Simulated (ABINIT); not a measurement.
The system is SbAs.

```
Sb As
1.0
     2.03271    1.17359    3.71659
    -2.03271    1.17359    3.71659
     0.00000   -2.34718    3.71659
Sb As
1 1
Direct
  0.77090 0.77090 0.77090
  0.22910 0.22910 0.22910
```

The cell is a database's computed one.

Base run:

| Property | Result |
| --- | --- |
| Program | ABINIT 10.8.3 (patched build) |
| Functional | PBEsol |
| Potentials or basis | PseudoDojo NC SR PBEsol v0.4.1 standard |
| Cutoff | 1143 eV |
| k mesh | 8 × 8 × 8 |
| Occupations | fermi-dirac, width 0.05 eV |
| Spin | no spin polarisation |

Its results: band gap on the k mesh none (metal or under the smearing width); pressure -1.6 GPa; largest force 0.118 eV/Å.

Problem. The run is repeated on the same cell with these changes: functional from PBEsol to LDA; potentials or basis from PseudoDojo NC SR PBEsol v0.4.1 standard to JTH PAW LDA v2.0 sp; cutoff from 1143 eV to 544 eV; valence electrons from 30 to 10. What comes out?

Solution. Band gap on the k mesh none (metal or under the smearing width); pressure -2.8 GPa; largest force 0.057 eV/Å.

Caveats: this set keeps more shells in the core, which shifts pressures and gaps (some runs).

Not every run made on this cell is shown here.

Wall times with 2 atoms in the input: LDA band structure, 30 s on one thread of Arm Neoverse V2; PBEsol single point, 70 s on 4 MPI ranks of Intel Xeon Platinum 8488C (Sapphire Rapids). Launch command of the longer: `mpirun --bind-to none -np 4 abinit run.abi > log 2>&1`. Each time covers all that its run computed. The hosts were shared with other jobs.
